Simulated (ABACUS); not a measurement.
# GaHO2 under changes of volume

One of the cells (7.869 Å³/atom); the others are scaled copies at fixed shape and fractional positions:

```
Ga O H
1.0
     2.96465    0.00000    0.00000
     0.00000    4.33356    0.00000
     0.00000    0.00000    4.90007
Ga O H
2 4 2
Cartesian
  0.0000 3.3596 0.0061
  1.4823 0.9740 2.4562
  1.4823 0.0381 4.1663
  0.0000 4.2954 1.7163
  1.4823 2.1453 0.7009
  0.0000 2.1883 3.1510
  0.0000 3.0115 2.5419
  1.4823 1.3220 0.0919
```

The cell comes from a database or a generator and needn't be the stable form of this composition.

- Program: ABACUS 3.10.1
- Functional: PBE
- Potentials or basis: PseudoDojo NC SR 0.4.1 PBE standard
- Cutoff: 1361 eV
- Density cutoff: 5442 eV
- Basis: DZP LCAO (the cutoffs set its grid)
- k mesh: 9 × 6 × 6
- Occupations: fermi-dirac, width 0.05 eV
- Spin: no spin polarisation

```tsv
volume (Å³/atom)	energy over the lowest point (meV/atom)	pressure (GPa)	gap on the mesh (eV)	largest force (eV/Å)
7.397	62.23	25.7	4.15	1.453
7.554	?	?	?	?
7.712	23.10	14.6	3.66	0.975
7.869	11.13	9.9	3.43	0.754
8.027	3.57	5.6	3.21	0.546
8.184	0.00	1.7	3.01	0.350
8.341	0.02	-1.7	2.81	0.187
```

What does the run at 7.554 Å³/atom give?

Energy over the lowest point 39.94 meV/atom; pressure 19.8 GPa; gap on the mesh 3.90 eV; largest force 1.207 eV/Å.

Worked out: A Birch-Murnaghan fit of order 3 (a polynomial in V^(-2/3)) to the other rows has its minimum at 8.26 Å³/atom with B0 = V·E''(V) = 183 GPa and B' = 4.3 at fixed shape and positions, which overstates the stiffness. It gives 40.01 meV/atom at 7.554 Å³/atom, against the run's 39.94, and -dE/dV = 19.8 GPa, against 19.8. A straight line through the other rows of the gap, of slope -11.2 eV per unit of ln V (its deformation potential), gives 3.90 eV, against the run's 3.90.

Energies are extrapolated to zero smearing.

Caveats: the atomic orbitals were generated for these runs and aren't a published set; the basis of atomic orbitals isn't converged, which shifts pressures, moduli and gaps; forces of over 1 eV/Å show positions far from the minimum, so gaps and moduli don't describe the material at rest (some runs).

Spin-orbit coupling on Ga is left out.

Timing: 7 timed runs behind this (PBE equation of state; inputs of 8 atoms) took 16 to 18 s of wall time each (median 16 s), on 4 MPI ranks of Intel Xeon Platinum 8488C (Sapphire Rapids). Launch command: `OMP_NUM_THREADS=1 mpirun -np 4 abacus > log`. The hosts were shared with other jobs.
